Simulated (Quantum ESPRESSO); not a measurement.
**WN2 in Quantum ESPRESSO: the effect of target pressure**

Crystal: WN2.

```
CELL_PARAMETERS angstrom
2.91641 0.00000 0.00000
-1.45821 2.52569 0.00000
0.00000 0.00000 3.90111
ATOMIC_POSITIONS crystal
W 0.66667 0.33333 0.50000
N 0.00000 0.00000 0.18175
N 0.00000 0.00000 0.81825
```

The cell comes from a database or a generator and needn't be the stable form of this composition.

Alike in all runs:

```yaml
Program: Quantum ESPRESSO 7.5
Task: phonons
Functional: PBE
Potentials_or_basis: PseudoDojo 0.4.1 SR PBE standard
Cutoff: 1143 eV
Density_cutoff: 4572 eV
k_mesh: 6 × 6 × 4, shifted
Occupations: fermi-dirac, width 0.05 eV
Spin: no spin polarisation
```

Each run relaxes the cell or the atoms first.

Question: One run gave: relaxed volume 8.20 Å³/atom; dielectric constant 12.13 mean; highest phonon frequency 1387 cm⁻¹. Which target pressure did it use?
A. 0 GPa
B. 80 GPa
C. 10 GPa

Answer: B.

```csv
target pressure,relaxed volume (Å³/atom),dielectric constant (mean),highest phonon frequency (cm⁻¹)
0 GPa,9.68,13.55,1037
10 GPa,9.41,13.25,1095
80 GPa,8.20,12.13,1387
```

Caveats: the cell is more than 3 GPa from zero pressure, which shifts response properties (some runs).

Timing: 3 timed runs behind this (PBE phonon) took 5.3 to 7.6 min of wall time each, on one thread of Intel Xeon Platinum 8259CL (Skylake/Cascade Lake). The hosts were shared with other jobs.
